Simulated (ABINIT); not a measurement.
BiO:

```
Bi O
1.0
     1.99990    1.15464    3.12233
    -1.99990    1.15464    3.12233
     0.00000   -2.30928    3.12233
Bi O
1 1
Direct
  0.00727 0.00727 0.00727
  0.26773 0.26773 0.26773
```

The cell comes from a database or a generator and needn't be the stable form of this composition.

```yaml
Program: ABINIT 10.8.3 (patched build)
Task: relaxation of cell and atoms
Functional: r2SCAN
Potentials_or_basis: JTH PAW PBE v2.0
Cutoff: 762 eV
k_mesh: 4 × 4 × 4
Occupations: fermi-dirac, width 0.05 eV
Spin: no spin polarisation
```

At the start: pressure -1.7 GPa; volume 21.63 Å³/atom.

Task: Where does the relaxation end?

Result: Over 15 steps the energy falls by 2.5 meV/atom and the volume is 21.24 Å³/atom (-1.8 %); space group R3m (No. 160, to 0.05 Å).

The path:
| step | energy change (eV) | largest force (eV/Å) | pressure (GPa) | volume (Å³) |
| --- | --- | --- | --- | --- |
| 1 | 0.0000 | 0.0332 | -1.67 | 43.26 |
| 2 | -0.0020 | 0.0308 | -1.23 | 43.04 |
| 3 | -0.0045 | 0.0240 | -0.04 | 42.43 |
| 4 | -0.0045 | 0.0230 | 0.02 | 42.41 |
| 5 | -0.0045 | 0.0204 | 0.07 | 42.38 |
| 6 | -0.0046 | 0.0131 | 0.14 | 42.35 |
| 7 | -0.0046 | 0.0056 | 0.13 | 42.36 |
| 8 | -0.0047 | 0.0006 | 0.04 | 42.40 |
| 9 | -0.0047 | 0.0005 | 0.00 | 42.43 |
| 10 | -0.0047 | 0.0006 | -0.05 | 42.45 |
| 11 | -0.0047 | 0.0014 | -0.09 | 42.48 |
| 12 | -0.0048 | 0.0034 | -0.17 | 42.55 |
| 13 | -0.0048 | 0.0032 | -0.18 | 42.56 |
| 14 | -0.0049 | 0.0019 | -0.09 | 42.53 |
| 15 | -0.0049 | 0.0006 | 0.00 | 42.48 |

Final structure:
```xyz
2
Lattice="1.9784 1.1422 3.1332 -1.9784 1.1422 3.1332 0.0000 -2.2845 3.1332" Properties=species:S:1:pos:R:3 pbc="T T T"
Bi    0.0000    0.0000    0.0893
O     0.0000    0.0000    2.4956
```

Caveat: the k mesh is coarse (spacing up to 0.48 Å⁻¹), so the values aren't converged; the PAW data sets were made with another functional, which shifts forces and pressure a little; an odd number of electrons without spin polarisation forces a metal; a magnetic or distorted state may lie lower.

Run time: the r2SCAN cell relaxation behind this (2 atoms in its input) took 13 min of wall time on one thread of Arm Neoverse V2. Launch command: `abinit run.abi > log 2>&1`. The host was shared with other jobs, which can slow a run.
